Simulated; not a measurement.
The system is LiH.

```xyz
2
Lattice="0.0000 2.0368 2.0368 2.0368 0.0000 2.0368 2.0368 2.0368 0.0000" Properties=species:S:1:pos:R:3 pbc="T T T"
Li    0.0000    0.0000    0.0000
H     2.0368    2.0368    2.0368
```

Program: an electronic-structure code. Alike in all runs: no spin polarisation; cell as given; smearing fermi-dirac 0.05 eV.

Task: Order these runs on this cell by their band gap on the k mesh, lowest first.
A. level PBEsol; potentials or basis all-electron LAPW, scalar-relativistic; k mesh 11 × 11 × 11; cutoff (eV) 175; basis error allowed 0.001 eV/atom
B. level PBE0; potentials or basis all-electron PAW datasets made for the crystal; k mesh 8 × 8 × 8; cutoff (eV) 220
C. level r2SCAN; potentials or basis all-electron LAPW, scalar-relativistic; k mesh 11 × 11 × 11; cutoff (eV) 176; basis error allowed 0.001 eV/atom

Result: A (2.98 eV), C (3.85 eV), B (4.69 eV).

Caveats: the mesh misses the band edges, which the band path finds closer together (some runs); the program warned that the printed levels may be off, so bands, gaps and densities of states are rough (some runs).

A k mesh can miss the band edges, odd and even meshes differently.

Runs at the PBE level aren't shown here.

Wall-clock times with 2 atoms in the input: PBEsol band structure, 2.6 s; r2SCAN band structure, 3.4 s; PBE0 single point, 43 s. They ran on one thread of Arm Neoverse V1. Each time covers all that its run computed. The hosts were shared, and the program was a development build.
